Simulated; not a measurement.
**Zn$_{2}$SeS: computed properties**

Level of theory: DFT PBE, scalar-relativistic, plane waves, PAW.

Settings: cutoff 420 eV, Γ-centred mesh 8×8×6 on the computed 4-atom cell, Gaussian smearing of 0.02 eV; no spin polarisation.

The structure is relaxed at this level of theory with its symmetry kept. Whether it is the stable form of this composition wasn't checked.

The structure is tetragonal, space group P-4m2 (No. 115). The conventional cell has a = 3.950 Å, b = 3.950 Å, c = 5.587 Å, α = 90.00°, β = 90.00°, γ = 90.00°. Zn (site symmetry 2mm) is surrounded by 2 S at 2.38 Å and 2 Se at 2.46 Å. Se (site symmetry -4m2) has 4 Zn at 2.46 Å as nearest neighbours. S (site symmetry -4m2) is surrounded by 4 Zn at 2.38 Å.

| Quantity | Value |
| --- | --- |
| Volume per atom | 21.79 Å³ |
| Formation energy from the elements' standard states (uncorrected) | -0.758 eV/atom |
| Kohn–Sham band gap | 1.48 eV, direct at Γ |
| Löwdin character of the top 1 eV of the valence band | Se 4p 62 %, S 3p 27 % |
| Löwdin character of the lowest 1 eV of the conduction band | Zn 4s 55 %, S 3s 12 %, Se 4s 10 %, S 3p 9 %, Se 4p 8 %, unprojected 6 % |
| Electron masses at the edge by Cartesian direction of the standard setting (m_e; degenerate bands sorted by energy; no spin-orbit coupling) | x: 0.13; y: 0.13; z: 0.13 |
| Hole masses at the edge by Cartesian direction of the standard setting (m_e; degenerate bands sorted by energy; no spin-orbit coupling) | x: 3.9, 0.11; y: 3.9, 0.11; z: 0.70, 0.70 |
| Bulk modulus | 63 GPa |
| Its pressure derivative | 4.5 |
| Electronic dielectric constant xx, yy, zz of the standard setting (independent particles) | 7.0, 7.0, 7.0 |
| Bader charges (e) | Zn (2 in the cell) 0.82, Se (1 in the cell) -0.75, S (1 in the cell) -0.88 |

Run times: 15 of the runs behind this (inputs of 2 to 32 atoms) needed 9.8 s to 3.9 min of wall time each (median 48 s), on 1 to 10 threads of Arm Neoverse V1 or Intel Xeon Platinum 8259CL (Skylake/Cascade Lake), where recorded. Of these: PBE fixed-volume relaxation (7 runs), 45 to 57 s each on one thread; PBE cell relaxation, 72 s on one thread; PBE single point, 1.9 min on one thread. This isn't a like-for-like benchmark. Some hosts were shared, and the program was a development build.
